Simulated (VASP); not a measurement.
**MnS: equation of state with PBE**

MnS:

```xyz
2
Lattice="0.0000 2.4735 2.4735 2.4735 0.0000 2.4735 2.4735 2.4735 0.0000" Properties=species:S:1:pos:R:3 pbc="T T T"
Mn    0.0000    0.0000    0.0000
S     3.7102    3.7102    3.7102
```

The cell is a database's computed one.

```json
{
  "Program": "VASP 6.6.1",
  "Task": "equation of state",
  "Functional": "PBE",
  "Potentials or basis": "VASP PAW PBE potentials, release 64 (Mn_pv, S)",
  "Cutoff": "520 eV",
  "k mesh": "9 × 9 × 9",
  "Occupations": "fermi-dirac, width 0.05 eV",
  "Spin": "collinear spin, ferromagnetic start",
  "Starting moments": "[4.0, 0.0] μB"
}
```

| Quantity | Value |
| --- | --- |
| Equilibrium volume | 15.47 Å³/atom (rough: see the caveat) |
| Bulk modulus | 133 GPa (rough) |

Energy against volume, from the lowest point:
```tsv
volume (Å³/atom)	energy (meV/atom)
14.225	48.46
14.527	26.75
14.830	11.90
15.133	3.18
15.435	0.00
```

All runs of the series together: 4.7 min on 1 thread of Intel(R) Xeon(R) Platinum 8488C (Sapphire Rapids) (shared host).

Caveat: the minimum lies near or beyond the end of the volumes run.
